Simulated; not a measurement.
Crystal: TaF3.

```
CELL_PARAMETERS angstrom
3.90120 0.00000 0.00000
0.00000 3.90120 0.00000
0.00000 0.00000 3.90120
ATOMIC_POSITIONS crystal
Ta 0.00000 0.00000 0.00000
F 0.00000 0.00000 0.50000
F 0.00000 0.50000 0.00000
F 0.50000 0.00000 0.00000
```

| Item | Value |
| --- | --- |
| Program | unnamed code |
| Task | relaxation of cell and atoms |
| Functional | RPBE |
| Dispersion | D4 |
| Potentials or basis | built-in PAW |
| Cutoff | 420 eV (not typed: the program's choice for these potentials) |
| k mesh | 7 × 7 × 7 |
| Occupations | fermi-dirac, width 0.05 eV |
| Spin | no spin polarisation |

At the start: volume 14.84 Å³/atom.

Task: How do energy, volume and symmetry change on relaxing?

Result: It ends after 10 steps and the volume is 17.74 Å³/atom (+19.5 %); space group Pm-3m (No. 221, to 0.05 Å).

Step by step:
| step | energy change (eV) | largest force (eV/Å) | volume (Å³) |
| --- | --- | --- | --- |
| 1 | 0.0000 | 0.0000 | 59.37 |
| 2 | -0.7198 | 0.0000 | 68.22 |
| 3 | -0.7265 | 0.0000 | 69.28 |
| 4 | -0.7262 | 0.0000 | 69.49 |
| 5 | -0.8147 | 0.0000 | 69.49 |
| 6 | -0.8206 | 0.0000 | 70.67 |
| 7 | -0.8201 | 0.0000 | 70.93 |
| 8 | -0.8249 | 0.0000 | 70.93 |
| 9 | -0.8248 | 0.0000 | 70.98 |
| 10 | -0.8251 | 0.0000 | 70.98 |

Final structure:
```
Ta F
1.0
     4.14033    0.00000    0.00000
     0.00000    4.14033    0.00000
     0.00000    0.00000    4.14033
Ta F
1 3
Cartesian
  0.0000 0.0000 0.0000
  0.0000 0.0000 2.0702
  0.0000 2.0702 0.0000
  2.0702 0.0000 0.0000
```

Caveat: the volume moved by over 15 %; the plane-wave basis is chosen anew once the cell has moved, so the energies of steps on either side of that aren't comparable; the pressure holds a Pulay correction of +0.4 GPa for the finite cutoff; the volume moved by +20 % from the deposited cell, more than functionals usually miss; pairwise dispersion overbinds metals, which lowers pressure and volume; the PAW data sets come from PBE, with cores solved anew for the run's functional, which leaves a small shift of forces and pressure.

Run time: a run of the RPBE+D4 cell relaxation behind this (4 atoms in its input) needed 16 s on one thread of Intel Xeon at 2.3 GHz, with a peak memory of 0.37 GiB. Command: `dft run input.yaml --threads 1 --pin off --max-ram 3584MiB --backend cpu --events-out ev --progress --plain --runs-dir out`. The host was shared, so the time is rough. The program was a development build.
